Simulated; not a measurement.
# SrBr₂, space group P4_2/mnm: an equation of state with a fit

Program: the program's Python interface.

Run as a notebook:

**Cell 1**
```python
import warnings

import dft as az
from ase.eos import EquationOfState
from ase.units import GPa
import numpy as np
```

**Cell 2**
```python
params = {
    "filling": "fixed",
    "kgrid": (4, 4, 4),
}
```

**Cell 3**
```python
VECTORS = np.array([
    [7.10818551, 0.0, 0.0],
    [0.0, 7.10818551, 0.0],
    [0.0, 0.0, 4.67560395],
])
SITES = [
    ("Sr", [0.0, 0.0, 0.0]),
    ("Sr", [0.5, 0.5, 0.5]),
    ("Br", [0.30384786, 0.30384786, 0.0]),
    ("Br", [0.69615214, 0.69615214, 0.0]),
    ("Br", [0.19615214, 0.80384786, 0.5]),
    ("Br", [0.80384786, 0.19615214, 0.5]),
]
```

**Cell 4**
```python
def build(cell):
    crystal = az.Crystal(lattice=az.Lattice.of(cell))
    for symbol, position in SITES:
        crystal = crystal.atom(symbol, position)
    return crystal
```

**Cell 5**
```python
warnings.simplefilter("ignore", az.DeckWarning)

# scale the volume, keep shape and fractions
volumes, energies, pressures = [], [], []
for scale in np.linspace(0.92, 1.08, 7):
    cell = VECTORS * scale ** (1 / 3)
    calculation = build(cell).calculation()
    calculation = calculation.functional(az.Functional.PBESOL)
    calculation = calculation.pseudopotentials("paw")
    calculation = calculation.basis(35 * az.Ry)
    calculation = calculation.occupations(params["filling"])
    calculation = calculation.kpoints(*params["kgrid"]).stress()
    report = calculation.run().report
    volumes.append(abs(np.linalg.det(cell)) / len(SITES))
    energies.append(report["free_energy_ev"] / len(SITES))
    pressures.append(np.trace(report["stress_gpa"]) / 3)
    print(f"V = {volumes[-1]:8.4f} A^3/atom  F = {energies[-1]:.5f} eV/atom  P = {pressures[-1]:8.3f} GPa")
```
Output:
```text
V =  36.2236 A^3/atom  F = -2990.48027 eV/atom  P =    1.386 GPa
V =  37.2736 A^3/atom  F = -2990.48650 eV/atom  P =    0.536 GPa
V =  38.3235 A^3/atom  F = -2990.48756 eV/atom  P =   -0.192 GPa
V =  39.3735 A^3/atom  F = -2990.48420 eV/atom  P =   -0.817 GPa
V =  40.4235 A^3/atom  F = -2990.47705 eV/atom  P =   -1.352 GPa
V =  41.4734 A^3/atom  F = -2990.46665 eV/atom  P =   -1.811 GPa
V =  42.5234 A^3/atom  F = -2990.45346 eV/atom  P =   -2.204 GPa
```

**Cell 6**
```python
eos = EquationOfState(volumes, energies, eos="murnaghan")
v0, e0, bulk = eos.fit()
print(f"V0 = {v0:.4f} A^3/atom, E0 = {e0:.5f} eV/atom, B = {bulk / GPa:.1f} GPa")
```
Output:
```text
V0 = 38.0274 A^3/atom, E0 = -2990.48774 eV/atom, B = 25.5 GPa
```

A third-order Birch-Murnaghan fit through the 7 points (the script's own form differs a little) has its minimum at 38.03 Å³ an atom, 3.4 % below the typed cell, with a bulk modulus of 25 GPa and dB/dP = 4.6. From that minimum the energy rises by 7.5 meV an atom on the compressed side and 34.3 meV on the expanded side.

Absolute energies stand on the zero of these potentials, so only differences at equal settings mean something. Shape and fractional positions are held along the curve, so the bulk modulus is an upper value where they are free to relax, by a factor of two or more in layered or hydrogen-bonded cells. Pressure is positive in compression. The structure comes from a database of computed cells and needn't be a stable or known phase. Hardware and time: 60 s on 1 thread of Arm Neoverse V1, with other jobs on the host, peak memory 0.52 GiB.
